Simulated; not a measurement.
# LaIr3B2 (LaB2Ir3-type): response to moved atoms and strain

Aim: move atoms of LaIr3B2 (LaB2Ir3-type) or strain its cell, and read the forces, the stress and the rise in energy.

Method: DFT HSE06, scalar-relativistic, plane waves, PAW.

## 1. The structure to begin with

The structure is hexagonal, space group P6/mmm (No. 191). The conventional cell has a = 5.655 Å, b = 5.655 Å, c = 2.953 Å, α = 90.00°, β = 90.00°, γ = 120.00°. La (site symmetry 6/mmm) has 2 La at 2.95 Å and 12 Ir at 3.19 Å and 6 B at 3.27 Å as nearest neighbours. B (site symmetry -6m2) has 6 Ir at 2.20 Å as nearest neighbours. Ir (site symmetry mmm) is surrounded by 4 B at 2.20 Å.

Coordinates:

```
CELL_PARAMETERS angstrom
5.65537 0.00000 0.00000
-2.82769 4.89769 0.00000
0.00000 0.00000 2.95282
ATOMIC_POSITIONS crystal
La 0.00000 0.00000 0.00000
B 0.33333 0.66667 0.00000
B 0.66667 0.33333 0.00000
Ir 0.50000 0.00000 0.50000
Ir 0.50000 0.50000 0.50000
Ir 0.00000 0.50000 0.50000
```

This cell comes from an earlier session at HSE06: 13.631 Å³/atom at 0.00 GPa, on a 4×4×8 mesh.

The changes: atom 1 (La) moved 0.05 Å along y; strain e2 = +0.01, atoms carried along.

## 2. Atom 1 (La) moved 0.05 Å along y

input.yaml

```yaml
crystal:
  lattice:
    - [5.6553703638, 0.0, 0.0]
    - [-2.8276851819, 4.8976944028, 0.0]
    - [0.0, 0.0, 2.9528223777]
  atoms:
    - { symbol: La, position: [0.0051044426, 0.0102088852, 0.0] }
    - { symbol: B, position: [0.3333333333, 0.6666666667, 0.0] }
    - { symbol: B, position: [0.6666666667, 0.3333333333, 0.0] }
    - { symbol: Ir, position: [0.5, 0.0, 0.5] }
    - { symbol: Ir, position: [0.5, 0.5, 0.5] }
    - { symbol: Ir, position: [0.0, 0.5, 0.5] }
basis:
  ecutwfc: 420
  ecutrho_ratio: 4
kpoints:
  mp_grid: { grid: [4, 4, 8] }
hamiltonian:
  xc: hse06
scf:
  occupations: { method: gaussian, width: 0.05 }
output:
  forces: true
  stress: true
  eigenvalues: true
  write_density: true
  write_potential: true
  elf: true
  volumetric_format: npy
```

Command:

```bash
$ dft run input.yaml --threads 4 --pin off --max-ram 8192MiB --backend cpu --events-out ev --progress --plain --runs-dir out
```

The program printed (excerpt; [...] marks lines left out):

```text
Warning: output.stress: scf.convergence.dr2_threshold = 1e-7 eV (the SCF's general default) is looser than the 6e-10 eV advised for a printed stress (1e-10 eV for each atom of the cell: 6). What an SCF threshold leaves in a stress goes as its square root, and in the free energy as the [...]
Warning: output.stress: scf.exx.energy_threshold = 1e-6 eV is looser than the 6e-8 eV advised for a stress under a hybrid functional (1e-8 eV for each atom of the cell: 6). Every SCF of the exchange loop can meet its threshold on dr2 while the loop round them stops early: no threshold on [...]
Warning: RAYON_NUM_THREADS=4 ignored (pool sized by the plan → 4); use --threads N
[...]
Pseudopotentials: kind: paw
Pseudopotential: La, paw, valence charge 11, recommended cutoff 420 eV (normal), La.paw
Pseudopotential: B, paw, valence charge 3, recommended cutoff 420 eV (normal), B.paw
Pseudopotential: Ir, paw, valence charge 17, recommended cutoff 420 eV (normal), Ir.paw
Functional definition: HSE06
[...]
Crystal: 6 atoms, lattice volume = 81.788 Å³
Basis set: ecut = 420 eV, 1593 PW (Γ), exchange–correlation on 80×80×40 points (8 copies of the dense FFT grid, shifted against one another)
Bands: 41, of which v1, the nominal top of the filled ones, is band 34 counted from 1 (33 counted from 0)
Symmetry: 4 space group operations
Space group: Amm2 (ITA 38), of the structure as read, at distance tolerance 4.3e-5 Å
k-points: 35 of 128 (time reversal used)
[...]
SCF iter   1: F=—  HF=-42371.606028 eV  |F-HF|=—  |Δ(HF+E_count)|=         —  Δρ=1.52e-2  dr2=4.25e-1  ethr=1.77e-3  ⟨swp⟩=5.0  Hψ=6222  notcnv=0
[...]
Frozen-core exchange: fock
[...]
SCF 2 stopped early in 9 iterations: F = -42382.122624 eV  dr2 = 7.84e-6
[...]
hybrid outer 1: dexx = +4.778e-2 eV, tail = 1.47e-4 eV
[...]
Frozen-core exchange: fock
[...]
SCF iter   9: F=-42382.121305 eV  HF=-42382.121305 eV  |F-HF|=1.02e-10  |Δ(HF+E_count)|=   1.93e-9  Δρ=4.59e-7  dr2=1.42e-10  ethr=1.79e-12 (applied; sched 1.00e-12)  ⟨swp⟩=4.5  Hψ=3351  notcnv=0
[...]
hybrid outer 2: dexx = +2.899e-6 eV, tail = 5.25e-8 eV, Δε = 5.02e-3 eV (about 1.10e-4 eV left of the loop's levels), ΔF = 2.63e-3 eV/Å (tail 7.67e-4)
hybrid SCF converged: 2 outer / 18 inner (+9 warm-up), last move |dexx| = 2.90e-6 eV, tail = 5.25e-8 eV
Stability not checked: this state was not tested for a lower state beside it, because the functional holds exact exchange (a hybrid, or Hartree-Fock), whose exchange loop this test does not read (fock_operator; see scf.lower_state_search)
Free energy (F): -42382.121305 eV
Frozen-core exchange: fock
[...]
E sigma→0 (E₀):  -42382.121279 eV
Entropy (-TS):   -0.000052 eV (-0.009 meV/atom)
Fermi energy:    20.354710 eV
[...]
--- Forces (eV/Å), atoms counted from 1 ---
  atom   1  La     0.00000000    -0.39443174     0.00000000
  atom   2  B      0.00000000     0.03561660     0.00000000
  atom   3  B      0.00000000     0.02629927     0.00000000
  atom   4  Ir     0.00000000     0.03305754     0.00000000
  atom   5  Ir     0.06729239     0.14978428     0.00000000
  atom   6  Ir    -0.06729239     0.14978428     0.00000000
[...]
--- Stress (GPa, compression-positive) ---
        0.061127       0.000000       0.000000
        0.000000       0.150722       0.000000
        0.000000       0.000000       0.051209
  P = ⅓ Tr σ = 0.0877 GPa (0.877 kbar)
--- Band table (eV; the first three rows and the last of 35) ---
[...]
```

Run time: 87 s. Hardware: 4 threads of Intel Xeon Platinum 8488C (Sapphire Rapids), shared host; peak memory 2.9 GiB.

In short: volume 13.631 Å³/atom, pressure 0.09 GPa, no gap.

Forces on the atoms, as numbers:

```tsv
atom	x (eV/Å)	y (eV/Å)	z (eV/Å)
La1	0.000	-0.394	0.000
B2	0.000	0.036	0.000
B3	0.000	0.026	0.000
Ir4	0.000	0.033	0.000
Ir5	0.067	0.150	0.000
Ir6	-0.067	0.150	0.000
```

Axes a, b and c in the maps are those of this run's conventional cell (a, b, c = 2.953, 5.655, 9.795 Å).

Density in a lattice plane of the grid's cell (edges 2.95 and 9.80 Å, at 0.000 of the third edge), which holds La and B and Ir.

Ten even steps from ' ' (0.14 e/Å³) to '@' (8.89 e/Å³):
```
......      ....
                
                
                
                
                
                
                
    ..++##++..  
    ::%%@@%%::  
    ..++##++..  
                
                
                
                
                
                
                
......      ....
......      ....
```
Columns run along the first of these edges and rows up along the second, over one cell in 8 and 20 even steps from the bottom left corner. Atoms in the plane (fractional): La at (0.00, 0.99), B at (0.00, 0.67), B at (0.00, 0.33), Ir at (0.50, 0.50).

ELF in the same plane.

Ten even steps from ' ' (0.02) to '@' (0.82):
```
++%%@@==  ==@@%%
@@@@++......++@@
  ....--==--....
::::--==++==--::
****++======++**
  ==##==--==##==
  ::**==::==**::
##%%++------++%%
**====##%%##====
==::++##--##++::
**====##%%##====
##%%++------++%%
  ::**==::==**::
  ==##==--==##==
****++======++**
::----==++==----
    ..--==--..  
%%##--......--##
##@@@@==  ==@@@@
  ::@@##  ##@@::
```
Columns run along the first of these edges and rows up along the second, over one cell in 8 and 20 even steps from the bottom left corner. Atoms in the plane (fractional): La at (0.00, 0.99), B at (0.00, 0.67), B at (0.00, 0.33), Ir at (0.50, 0.50).

Both are smooth fields of the valence electrons: close to the nuclei they are not physical.

Maxima of ELF outside the ion cores: 0.69 beside B, off the lines to its neighbours, 0.8 Å from B; 0.67 on the B–Ir line, 0.8 Å from B.

## 3. Strain e2 = +0.01, atoms carried along

Edit input.yaml of step 2 so:

```diff
@@ -3,6 +3,6 @@
     - [5.6553703638, 0.0, 0.0]
-    - [-2.8276851819, 4.8976944028, 0.0]
+    - [-2.8276851819, 4.9466713469, 0.0]
     - [0.0, 0.0, 2.9528223777]
   atoms:
-    - { symbol: La, position: [0.0051044426, 0.0102088852, 0.0] }
+    - { symbol: La, position: [0.0, 0.0, 0.0] }
     - { symbol: B, position: [0.3333333333, 0.6666666667, 0.0] }
@@ -25,5 +25 @@
   eigenvalues: true
-  write_density: true
-  write_potential: true
-  elf: true
-  volumetric_format: npy
```

Command:

```bash
$ dft run input.yaml --threads 4 --pin off --max-ram 8192MiB --backend cpu --events-out ev --progress --plain --runs-dir out
```

The program printed (excerpt; [...] marks lines left out):

```text
Warning: output.stress: scf.convergence.dr2_threshold = 1e-7 eV (the SCF's general default) is looser than the 6e-10 eV advised for a printed stress (1e-10 eV for each atom of the cell: 6). What an SCF threshold leaves in a stress goes as its square root, and in the free energy as the [...]
Warning: output.stress: scf.exx.energy_threshold = 1e-6 eV is looser than the 6e-8 eV advised for a stress under a hybrid functional (1e-8 eV for each atom of the cell: 6). Every SCF of the exchange loop can meet its threshold on dr2 while the loop round them stops early: no threshold on [...]
Warning: RAYON_NUM_THREADS=4 ignored (pool sized by the plan → 4); use --threads N
[...]
[... 5 set-up lines as earlier in the session ...]
[...]
Crystal: 6 atoms, lattice volume = 82.606 Å³
[...]
hybrid outer 2: dexx = +8.358e-6 eV, tail = 7.75e-8 eV, Δε = 4.90e-3 eV (about 1.27e-4 eV left of the loop's levels), ΔF = 3.29e-5 eV/Å (tail 3.52e-5)
hybrid SCF converged: 2 outer / 19 inner (+10 warm-up), last move |dexx| = 8.36e-6 eV, tail = 7.75e-8 eV
Stability not checked: this state was not tested for a lower state beside it, because the functional holds exact exchange (a hybrid, or Hartree-Fock), whose exchange loop this test does not read (fock_operator; see scf.lower_state_search)
Free energy (F): -42382.118861 eV
Frozen-core exchange: fock
[...]
E sigma→0 (E₀):  -42382.118822 eV
Entropy (-TS):   -0.000078 eV (-0.013 meV/atom)
Fermi energy:    20.088572 eV
[...]
--- Forces (eV/Å), atoms counted from 1 ---
  atom   1  La     0.00000000     0.00000000     0.00000000
  atom   2  B      0.00000000     0.04102099    -0.00000000
  atom   3  B     -0.00000000    -0.04102099     0.00000000
  atom   4  Ir     0.00000000     0.00000000    -0.00000000
  atom   5  Ir     0.00000000     0.00000000    -0.00000000
  atom   6  Ir     0.00000000     0.00000000     0.00000000
[...]
--- Stress (GPa, compression-positive) ---
       -1.347804      -0.000000      -0.000000
       -0.000000      -4.751030      -0.000000
       -0.000000      -0.000000      -1.484719
  P = ⅓ Tr σ = -2.5279 GPa (-25.279 kbar)
--- Band table (eV; the first three rows and the last of 35) ---
[...]
```

Wall time 81 s (4 threads of Intel Xeon Platinum 8488C (Sapphire Rapids), shared host); peak memory 3.1 GiB.

Read off: volume 13.768 Å³/atom, pressure -2.53 GPa, a metal on this mesh.

Forces on the atoms, as numbers:

```tsv
atom	x (eV/Å)	y (eV/Å)	z (eV/Å)
B2	0.000	0.041	0.000
B3	0.000	-0.041	0.000
```

## 4. Results

| change | change of free energy (meV/atom) | largest force (eV/Å) | largest change of stress (GPa) |
| --- | --- | --- | --- |
| atom 1 (La) moved 0.05 Å along y | 1.64 | 0.394 | 0.15 |
| strain e2 = +0.01, atoms carried along | 2.05 | 0.041 | 4.76 |

Moving atom 1 by 0.05 Å meets a restoring force of 0.394 eV/Å along the move, a force constant of about 7.9 eV/Å². The strain e2 = +0.01 changes that stress component by -4.76 GPa (compression positive), a ratio of 476 GPa; that is a secant over a finite strain with the atoms carried along, not the elastic constant. No change lowers the energy by more than 0.5 meV/atom; other distortions weren't tried. Spin–orbit coupling is left out, though the cell holds Ir; in elements this heavy it can shift levels and gaps by tenths of an eV. The program warned that the SCF threshold is loose for the stress of this hybrid run. For a metal under a hybrid functional this mesh is coarse.
